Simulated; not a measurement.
Crystal: ScAs.

```
As Sc
1.0
     0.00000    2.73200    2.73200
     2.73200    0.00000    2.73200
     2.73200    2.73200    0.00000
As Sc
1 1
Direct
  0.50000 0.50000 0.50000
  0.00000 0.00000 0.00000
```

| Item | Value |
| --- | --- |
| Program | unnamed code |
| Task | relaxation of cell and atoms |
| Functional | RPBE |
| Potentials or basis | built-in PAW |
| Cutoff | 420 eV (not typed: the program's choice for these potentials) |
| k mesh | 8 × 8 × 8 |
| Occupations | fermi-dirac, width 0.05 eV |
| Spin | no spin polarisation |

At the start: volume 20.39 Å³/atom.

How do energy, volume and symmetry change on relaxing?

It ends after 5 steps and the volume is 21.21 Å³/atom (+4.0 %); space group Fm-3m (No. 225, to 0.05 Å).

The path:
```csv
step,energy change (eV),largest force (eV/Å),volume (Å³)
1,0.0000,0.0000,40.78
2,-0.0093,0.0000,43.54
3,-0.0166,0.0000,42.49
4,-0.0166,0.0000,42.42
5,-0.0169,0.0000,42.42
```

Final structure:
```
CELL_PARAMETERS angstrom
0.00000 2.76806 2.76806
2.76806 0.00000 2.76806
2.76806 2.76806 0.00000
ATOMIC_POSITIONS crystal
As 0.50000 0.50000 0.50000
Sc 0.00000 0.00000 0.00000
```

Caveat: the plane-wave basis is chosen anew once the cell has moved, so the energies of steps on either side of that aren't comparable; the PAW data sets come from PBE, with cores solved anew for the run's functional, which leaves a small shift of forces and pressure.

The RPBE cell relaxation behind this (2 atoms in its input) took 1.5 s (wall time) on 2 threads of AMD EPYC 9R45 (Zen 5), with a peak memory of 0.41 GiB. Command: `dft run input.yaml --threads 2 --pin off --max-ram 5632MiB --backend cpu --events-out ev --progress --plain --runs-dir out`. The host was shared, and the program was a development build.
